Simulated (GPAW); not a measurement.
# GeSe (Fm-3m) in GPAW: single point with HSE06

Aim: the single point of GeSe with HSE06.

Program: GPAW 26.7.0. These are calculated values, not measurements. Logs are shortened: lines on timing, memory, paths and dates and some standing lists are left out, and cuts for length are marked. The log counts tension as positive stress, the text compression.

### 1 The structure

Symmetry: Fm-3m, No. 225, cubic system. Conventional cell: a = 5.617 Å, b = 5.617 Å, c = 5.617 Å, α = 90.00°, β = 90.00°, γ = 90.00°. Se (site symmetry m-3m) is surrounded by 6 Ge at 2.81 Å. Ge (site symmetry m-3m) is surrounded by 6 Se at 2.81 Å.

Measurements of this composition are mostly on another form, of space group No. 62.

### 2 Single point, HSE06

run.py

```python
from ase import Atoms
from ase.dft.bandgap import bandgap
from ase.io import write
from ase.parallel import parprint
from gpaw import GPAW, PW

atoms = Atoms(['Se', 'Ge'],
              cell=[[0.0, 2.8084536552, 2.8084536552],
                    [2.8084536552, 0.0, 2.8084536552],
                    [2.8084536552, 2.8084536552, 0.0]],
              scaled_positions=[[0.5, 0.5, 0.5],
                                [0.0, 0.0, 0.0]],
              pbc=True)

calc = GPAW(mode=PW(450),
            xc='HSE06',
            kpts={'size': (6, 6, 6), 'gamma': True},
            occupations={'name': 'fermi-dirac', 'width': 0.05},
            nbands=10,
            convergence={'density': 1e-05, 'energy': 1e-05},
            maxiter=60,
            txt='gpaw.txt')
atoms.calc = calc
energy = atoms.get_potential_energy()
forces = atoms.get_forces()
calc.write('gs.gpw')
write('result.traj', atoms)
parprint(f'Energy: {energy:.6f} eV')
parprint('Forces (eV/A):')
parprint(forces.round(4))
parprint('Fermi level:', round(calc.get_fermi_level(), 4), 'eV')
parprint(f'Gap: {bandgap(calc)[0]:.4f} eV, direct: {bandgap(calc, direct=True)[0]:.4f} eV')
```

Potentials or basis: GPAW PAW data sets (gpaw-data 1.2.1), pw.

Command:

```sh
$ OMP_NUM_THREADS=1 mpirun -n 8 gpaw python run.py
```

gpaw.txt:

```text
__  _  _
 | _ |_)|_||  |
 |__||  | ||/\| - 26.7.0

Input parameters:
  mode=PW(ecut=450.00000000000006),
  convergence={'density': 1e-05, 'energy': 1e-05},
  kpts=MonkhorstPack(size=(6, 6, 6), gamma=True),
  maxiter=60,
  nbands=10,
  occupations=Occupations(name='fermi-dirac', width=0.05),
  xc=XC(name='HSE06')

Diagonalizing LCAO Hamiltonian
Converting LCAO to pw mode

                Se

       Ge

Atoms  # Å, Bohr magnetons
|   | symbol |        x |        y |        z |    initial magnetic moments |
|---|--------|----------|----------|----------|-----------------------------|
| 0 |     Se | 2.808454 | 2.808454 | 2.808454 | ( 0.0000,  0.0000,  0.0000) |
| 1 |     Ge | 0.000000 | 0.000000 | 0.000000 | ( 0.0000,  0.0000,  0.0000) |

Unit cell  # Å
| periodic |        x |        y |        z |  lengths |    angles |
|----------|----------|----------|----------|----------|-----------|
|      yes | 0.000000 | 2.808454 | 2.808454 | 3.971753 | 60.000000 |
|      yes | 2.808454 | 0.000000 | 2.808454 | 3.971753 | 60.000000 |
|      yes | 2.808454 | 2.808454 | 0.000000 | 3.971753 | 60.000000 |

Number of symmetries: 48
Symmetry operations  # r_c * U_cc + t_c -> r_c
|    | kind |            matrix            |
|----|------|------------------------------|
|  0 |  σ   |  1, 0, 0,  1, 0,-1,  1,-1, 0 |
|  1 |  C2  |  1, 0, 0,  1,-1, 0,  1, 0,-1 |
|  2 |  E   |  1, 0, 0,  0, 1, 0,  0, 0, 1 |
|  3 |  σ   |  1, 0, 0,  0, 0, 1,  0, 1, 0 |
|  4 |  C4  |  1, 0,-1,  1, 0, 0,  1,-1, 0 |
|  5 |  S6  |  1, 0,-1,  1,-1, 0,  1, 0, 0 |
|  6 |  σ   |  1, 0,-1,  0, 1,-1,  0, 0,-1 |
|  7 |  C3  |  1, 0,-1,  0, 0,-1,  0, 1,-1 |
|  8 |  S6  |  1,-1, 0,  1, 0, 0,  1, 0,-1 |
|  9 |  C4  |  1,-1, 0,  1, 0,-1,  1, 0, 0 |
| 10 |  C3  |  1,-1, 0,  0,-1, 1,  0,-1, 0 |
| 11 |  σ   |  1,-1, 0,  0,-1, 0,  0,-1, 1 |
| 12 |  σ   |  0, 1, 0,  1, 0, 0,  0, 0, 1 |
| 13 |  C4  |  0, 1, 0,  0, 1,-1, -1, 1, 0 |
| 14 |  C3  |  0, 1, 0,  0, 0, 1,  1, 0, 0 |
| 15 |  S6  |  0, 1, 0, -1, 1, 0,  0, 1,-1 |
| 16 |  C2  |  0, 1,-1,  1, 0,-1,  0, 0,-1 |
| 17 |  σ   |  0, 1,-1,  0, 1, 0, -1, 1, 0 |
| 18 |  S4  |  0, 1,-1,  0, 0,-1,  1, 0,-1 |
| 19 |  C4  |  0, 1,-1, -1, 1, 0,  0, 1, 0 |
| 20 |  C3  |  0, 0, 1,  1, 0, 0,  0, 1, 0 |
| 21 |  σ   |  0, 0, 1,  0, 1, 0,  1, 0, 0 |
| 22 |  S6  |  0, 0, 1,  0,-1, 1, -1, 0, 1 |
| 23 |  C4  |  0, 0, 1, -1, 0, 1,  0,-1, 1 |
| 24 |  S4  |  0, 0,-1,  1, 0,-1,  0, 1,-1 |
| 25 |  C3  |  0, 0,-1,  0, 1,-1,  1, 0,-1 |
| 26 |  C2  |  0, 0,-1,  0,-1, 0, -1, 0, 0 |
| 27 |  S6  |  0, 0,-1, -1, 0, 0,  0,-1, 0 |
| 28 |  S4  |  0,-1, 1,  1,-1, 0,  0,-1, 0 |
| 29 |  C4  |  0,-1, 1,  0, 0, 1, -1, 0, 1 |
| 30 |  C2  |  0,-1, 1,  0,-1, 0,  1,-1, 0 |
| 31 |  σ   |  0,-1, 1, -1, 0, 1,  0, 0, 1 |
| 32 |  C3  |  0,-1, 0,  1,-1, 0,  0,-1, 1 |
| 33 |  S6  |  0,-1, 0,  0, 0,-1, -1, 0, 0 |
| 34 |  S4  |  0,-1, 0,  0,-1, 1,  1,-1, 0 |
| 35 |  C2  |  0,-1, 0, -1, 0, 0,  0, 0,-1 |
| 36 |  C2  | -1, 1, 0,  0, 1, 0,  0, 1,-1 |
| 37 |  S6  | -1, 1, 0,  0, 1,-1,  0, 1, 0 |
| 38 |  S4  | -1, 1, 0, -1, 0, 1, -1, 0, 0 |
| 39 |  C3  | -1, 1, 0, -1, 0, 0, -1, 0, 1 |
| 40 |  S6  | -1, 0, 1,  0, 0, 1,  0,-1, 1 |
| 41 |  C2  | -1, 0, 1,  0,-1, 1,  0, 0, 1 |
| 42 |  C3  | -1, 0, 1, -1, 1, 0, -1, 0, 0 |
| 43 |  S4  | -1, 0, 1, -1, 0, 0, -1, 1, 0 |
| 44 |  C2  | -1, 0, 0,  0, 0,-1,  0,-1, 0 |
| 45 |  i   | -1, 0, 0,  0,-1, 0,  0, 0,-1 |
| 46 |  σ   | -1, 0, 0, -1, 1, 0, -1, 0, 1 |
| 47 |  C2  | -1, 0, 0, -1, 0, 1, -1, 1, 0 |

BZ-sampling:
  Number of BZ points: 216
  Number of IBZ points: 16

  Monkhorst-Pack size: [6, 6, 6]
  Monkhorst-Pack shift: [0.08333333333333333, 0.08333333333333333, 0.08333333333333333]

K-points  # in reciprocal-cell coordinates
|     |                                coordinates |     weight |
|-----|--------------------------------------------|------------|
|   0 | (  0.00000000,   0.00000000,   0.00000000) | 0.00462963 |
|   1 | (  0.16666667,   0.16666667,   0.00000000) | 0.02777778 |
|   2 | (  0.16666667,   0.16666667,   0.16666667) | 0.03703704 |
|   3 | (  0.33333333,   0.16666667,   0.16666667) | 0.05555556 |
|   4 | (  0.33333333,   0.33333333,  -0.33333333) | 0.05555556 |
|   5 | (  0.33333333,   0.33333333,   0.00000000) | 0.02777778 |
|   6 | (  0.33333333,   0.33333333,   0.16666667) | 0.11111111 |
|   7 | (  0.33333333,   0.33333333,   0.33333333) | 0.03703704 |
|   8 | (  0.50000000,   0.33333333,  -0.33333333) | 0.11111111 |
|   9 | (  0.50000000,   0.33333333,  -0.16666667) | 0.05555556 |
| ... |                                            |            |
|  15 | (  0.50000000,   0.50000000,   0.50000000) | 0.01851852 |

Plane wave coefficients: 982
Cutoff: 450.00000000000006 eV

Spin-components: 1 (collinear spins)
Bands:           10
Projectors:      10
Spin-degeneracy: 2
Datatype:        complex128

Parallelization:
  kpt:    8
  domain: 1
  band:   1

Density:
  Valence electrons: 10.0
  Components: 1
  Grid points: [20 20 20]
  Charge: 0.0  # |e|

Potential:
  Grid points: [20 20 20]

species:
  Se:
    name:    Selenium
    Z:       34.0
    valence: 6
    core:    28
    charge:  0.0  # [|e|]
    compensation charges:
      type: gauss
      rc: 0.27  # [Å]
      lmax: 2
    cutoffs:
      filter: 1.77  # [Å]
      core: 2.67  # [Å]
    projectors
    | kind |    occ | energy [eV] | rcut [Å] |
    |------|--------|-------------|----------|
    |   4s |  2.000 |     -17.277 |    0.847 |
    |   4p |  4.000 |      -6.512 |    1.005 |
    |    s |        |       9.935 |    0.847 |
    |    p |        |      20.699 |    1.005 |
    |    d |        |       0.000 |    0.847 |

    Using partial waves for Se as LCAO basis

  Ge:
    name:    Germanium
    Z:       32.0
    valence: 4
    core:    28
    charge:  0.0  # [|e|]
    compensation charges:
      type: gauss
      rc: 0.32  # [Å]
      lmax: 2
    cutoffs:
      filter: 1.77  # [Å]
      core: 3.42  # [Å]
    projectors
    | kind |    occ | energy [eV] | rcut [Å] |
    |------|--------|-------------|----------|
    |   4s |  2.000 |     -11.726 |    1.005 |
    |   4p |  2.000 |      -3.896 |    1.005 |
    |    s |        |      15.485 |    1.005 |
    |    p |        |      23.315 |    1.005 |
    |    d |        |       0.000 |    1.005 |

    Using partial waves for Ge as LCAO basis

Reference energy: -123201.169983  # eV

eigensolver:
  PPCG
  Converge bands: occupied
  niter=2

density mixing:
  MSR1-Mixer
  Pratt-step length: 0.05
  Maximum mixing coefficient: 0.75
  Old densities: 10
  SVD Regularization: 0.005
  Good broyden scale: 1.0
  Trust region scale: 1.0
  Backstep threshold: 4.0
  History deletion threshold: 6.0
  Fourier metric: weight=20.0, sigma=0.015

occupation numbers:
  Fermi-Dirac:
    width: 0.0500  # eV

poisson solver:
  ecut: 3600.0000000000005  # eV

xc functional:
  name: HYB_GGA_XC_HSE06 with 2 nearest neighbor stencil

convergence criteria:
- Maximum integral of absolute [dens]ity change: 1e-05 electrons / valence electron
- Maximum [total energy] change in last 3 cyles: 1e-05 eV / valence electron
- Maximum integral of absolute [eigenst]ate change: 4e-08 eV^2 / valence electron
maximum number of iterations: 60

IBZ(<points: 16, symmetries: 48>)
Occupied bands: 6
SCF iterations
|iter     | |      energy | eigst |  dens |
|---------|-|-------------|-------|-------|
|iter:   1| |-1125.775084 | -0.37 |       |
|iter:   2| |  -33.868100 | -0.54 | -0.80 |
|iter:   3| |  -33.935932 | -1.72 | -1.03 |
|iter:   4| |  -33.899883 | -2.86 | -1.18 |
|iter:   5| |  -33.897627 | -3.02 | -1.39 |
|iter:   6| |  -33.902443 | -3.95 | -1.66 |
|iter:   7| |  -33.895867 | -3.53 | -1.75 |
|iter:   8| |  -33.896265 | -5.09 | -2.13 |
|iter:   9| |  -33.896404 | -4.84 | -2.25 |
|iter:  10| |  -33.895767 | -5.05 | -2.28 |
|iter:  11| |  -33.895488 | -4.81 | -2.47 |
|iter:  12| |  -33.895535 | -5.38 | -3.04 |
|iter:  13| |  -33.895546c| -6.79 | -3.59 |
|iter:  14| |  -33.895543c| -6.66 | -3.68 |
|iter:  15| |  -33.895543c| -7.76c| -3.83 |
|iter:  16| |  -33.895543c| -8.00c| -4.35 |
|iter:  17| |  -33.895543c| -8.57c| -4.85 |
|iter:  18| |  -33.895543c| -8.40c| -5.05c|

Converged in 18 steps
Energy contributions relative to reference atoms: (reference = -123201.169983)

Energy contributions:
  Kinetic:           1.223518
  Coulomb:          -1.398929
  Zero:             -0.385688
  External:          0.000000
  Xc:             1082.718032
  Entropy:          -0.001142
  Spinorbit:         0.000000
  Hybrid_Xc_Cc:     -1093.646924
  Hybrid_Xc_Vc:        -7.584727
  Hybrid_Xc_Vv:       -14.820254
  ----------------------------
  Free energy:     -33.896114
  Extrapolated:    -33.895543

dipole moment: (-18.388280, -18.388280, -18.388280)  # |e|*Ang

Fermi level: 6.981
Eigenvalues  # (at kpt = [0.000, 0.000, 0.000])
| band index |      eig [eV] | occ [0-2] |
|------------|---------------|-----------|
|          0 |        -9.841 |     2.000 |
|          1 |         0.706 |     2.000 |
|          2 |         4.026 |     2.000 |
|          3 |         4.026 |     2.000 |
|          4 |         4.026 |     2.000 |
|          5 |        11.471 |     0.000 |
|          6 |        11.471 |     0.000 |
|          7 |        11.471 |     0.000 |
|          8 |        13.333 |     0.000 |
|          9 |        13.333 |     0.000 |

Gap: 0.228 eV
Transition (v -> c):
  (s=0, k=15, n=4, [0.50, 0.50, 0.50]) -> (s=0, k=15, n=5, [0.50, 0.50, 0.50])
No difference between direct/indirect transitions

Forces  # eV/Ang
|       x |        y |       z |
|---------|----------|---------|
| 0.00000 | -0.00000 | 0.00000 |  # Se   0
| 0.00000 | -0.00000 | 0.00000 |  # Ge   1

# Writing to gs.gpw (mode='')
```

Run time: 7 min. Hardware: 8 MPI ranks of Intel Xeon Platinum 8488C (Sapphire Rapids), shared host; peak memory 0.2 GiB.

What came out:

```yaml
Free_energy: -33.8961 eV
Band_gap_on_the_k_mesh: 0.23 eV, direct
```

Caveat: the PAW data sets were made with another functional, which shifts forces and pressure a little.
